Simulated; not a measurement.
Runs of the program on MgO2. Symmetry: R-3m, No. 166, trigonal system. The conventional cell has a = 3.210 Å, b = 3.210 Å, c = 10.482 Å, α = 90.00°, β = 90.00°, γ = 120.00°. Mg (site symmetry -3m) has 6 O at 2.11 Å as nearest neighbours. O (site symmetry 3m) is surrounded by 1 O at 1.49 Å. The cell comes from a database or a generator and needn't be the stable form of this composition.

```tsv
cell	gap on the mesh (eV)	pressure (GPa)
relaxed	2.48	0.0
relaxed to 10 GPa	2.70	10.0
relaxed to 20 GPa	2.87	20.0
relaxed to 30 GPa	(b)	30.0
relaxed to 5 GPa	(a)	5.0
```

Alike in all rows: task relaxation of cell and atoms; level PBEsol; potentials or basis all-electron LAPW, scalar-relativistic; no spin polarisation; k mesh 10 × 10 × 10; smearing fermi-dirac 0.05 eV; basis error allowed 0.002 eV/atom.

**Question.** Estimate the missing entries.

**Answer.** (a) 2.59; (b) 3.01.

A k mesh can miss the band edges.

Run times: 5 timed runs behind this (PBEsol cell relaxation; inputs of 3 atoms) took 52 to 81 s of wall time each (median 60 s), on 2 threads of Intel Xeon Platinum 8259CL (Skylake/Cascade Lake). The hosts were shared with other jobs. The program was a development build.
